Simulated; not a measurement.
## MnI2 (P-3m1): majority and minority states

```
Mn I
1.0
     4.16000    0.00000    0.00000
    -2.08000    3.60267    0.00000
     0.00000    0.00000    6.82000
Mn I
1 2
Direct
  0.00000 0.00000 0.00000
  0.33333 0.66667 0.25000
  0.66667 0.33333 0.75000
```

The source of the geometry is a structure as deposited in COD (the entry's cell lengths or inner coordinates differ somewhat from later room-temperature determinations); atoms and cell stay fixed.

Functional, mesh and filling: LDA, 9×9×5 k mesh, Fermi–Dirac smearing of 0.05 eV. LAPW is all-electron LAPW. Site moments are integrated in spheres about the atoms. Start moments (μB): Mn1 4.4.

**Question.** Give the density of states by spin, smoothed by a Gaussian of 0.15 eV.

**Answer.** 
| E − E_F (eV) | majority (states/eV/cell) | minority (states/eV/cell) |
| --- | --- | --- |
| -7.00 | 0.00 | 0.00 |
| -6.75 | 0.00 | 0.00 |
| -6.50 | 0.00 | 0.00 |
| -6.25 | 0.00 | 0.00 |
| -6.00 | 0.00 | 0.00 |
| -5.75 | 0.00 | 0.00 |
| -5.50 | 0.00 | 0.00 |
| -5.25 | 0.18 | 0.00 |
| -5.00 | 0.99 | 0.01 |
| -4.75 | 1.68 | 0.26 |
| -4.50 | 1.56 | 1.17 |
| -4.25 | 1.90 | 1.85 |
| -4.00 | 2.08 | 1.70 |
| -3.75 | 3.99 | 1.37 |
| -3.50 | 3.66 | 0.94 |
| -3.25 | 2.62 | 1.19 |
| -3.00 | 3.79 | 1.66 |
| -2.75 | 4.21 | 2.08 |
| -2.50 | 3.49 | 2.94 |
| -2.25 | 2.57 | 3.63 |
| -2.00 | 1.50 | 2.72 |
| -1.75 | 1.02 | 1.37 |
| -1.50 | 0.98 | 0.78 |
| -1.25 | 1.50 | 0.31 |
| -1.00 | 2.34 | 0.04 |
| -0.75 | 2.83 | 0.00 |
| -0.50 | 1.04 | 0.00 |
| -0.25 | 0.07 | 0.00 |
| 0.00 | 0.00 | 0.00 |
| 0.25 | 0.00 | 0.10 |
| 0.50 | 0.00 | 1.20 |
| 0.75 | 0.00 | 3.02 |
| 1.00 | 0.00 | 4.93 |
| 1.25 | 0.00 | 3.02 |
| 1.50 | 0.00 | 3.12 |
| 1.75 | 0.00 | 3.68 |
| 2.00 | 0.06 | 0.90 |
| 2.25 | 0.35 | 0.03 |
| 2.50 | 0.85 | 0.00 |
| 2.75 | 1.04 | 0.02 |
| 3.00 | 1.00 | 0.19 |
| 3.25 | 0.58 | 0.64 |
| 3.50 | 0.13 | 1.05 |
| 3.75 | 0.15 | 1.07 |
| 4.00 | 0.57 | 0.83 |
| 4.25 | 1.04 | 0.49 |
| 4.50 | 1.18 | 0.70 |
Site moments (μB): Mn1 4.53, I2 0.13, I3 0.13. Cell moment 5.00 μB.

Löwdin populations of d and f shells (filled inner shells left out):

```tsv
shell	up	down
Mn1 3d	4.98	0.44
```

The runs typed with the search for lower states off end where their start leads. Spin–orbit coupling is left out although heavy atoms are present. The magnetic state is the one that this cell and start allow. It needn't be the compound's measured order, which may need a larger cell or be absent.

Time and hardware: the run behind this (3 atoms in its input) took 21 s on 2 threads of Intel Xeon Platinum 8488C (Sapphire Rapids), with a peak memory of 0.69 GiB. Command: `dft run input.yaml --threads 2 --pin off --max-ram 6144MiB --backend cpu --events-out ev --progress --plain --runs-dir out`. The host was shared, and the program was a development build.
